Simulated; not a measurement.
## AuS under changes of volume

One of the cells (22.836 Å³/atom); the others are scaled copies at fixed shape and fractional positions:

```
CELL_PARAMETERS angstrom
3.93312 0.00000 0.00000
-1.96656 3.40618 0.00000
0.00000 0.00000 6.81818
ATOMIC_POSITIONS crystal
Au 0.66667 0.33333 0.51031
Au 0.33333 0.66667 0.01031
S 0.66667 0.33333 0.86469
S 0.33333 0.66667 0.36468
```

The cell comes from a database or a generator and needn't be the stable form of this composition.

| Item | Value |
| --- | --- |
| Program | unnamed code |
| Functional | PBE |
| Potentials or basis | built-in PAW |
| Cutoff | 420 eV (not typed: the program's choice for these potentials) |
| k mesh | 8 × 8 × 4 |
| Occupations | fermi-dirac, width 0.05 eV |
| Spin | no spin polarisation |

```csv
volume (Å³/atom),energy over the lowest point (meV/atom),pressure (GPa),largest force (eV/Å)
21.465,14.26,4.5,0.092
21.922,4.50,2.5,0.084
22.379,0.00,0.8,0.077
22.836,0.16,-0.8,0.071
23.292,4.43,-2.1,0.065
23.749,12.33,-3.3,0.059
24.206,?,?,?
```

What does the run at 24.206 Å³/atom give?

Energy over the lowest point 23.43 meV/atom; pressure -4.4 GPa; largest force 0.053 eV/Å.

Worked out: A Birch-Murnaghan fit of order 3 (a polynomial in V^(-2/3)) to the other rows has its minimum at 22.59 Å³/atom with B0 = V·E''(V) = 76 GPa and B' = 5.1 at fixed shape and positions, which overstates the stiffness. It gives 23.45 meV/atom at 24.206 Å³/atom, against the run's 23.43, and -dE/dV = -4.4 GPa, against -4.4.

Energies are extrapolated to zero smearing.

Timing: 7 timed runs behind this (PBE single point; inputs of 4 atoms) took 2.2 to 3.3 s of wall time each (median 2.3 s), on 2 threads of Arm Neoverse V2. Launch command: `dft run input.yaml --threads 2 --pin off --max-ram 5120MiB --backend cpu --events-out ev --progress --plain --runs-dir out`. The hosts were shared with other jobs. The program was a development build.
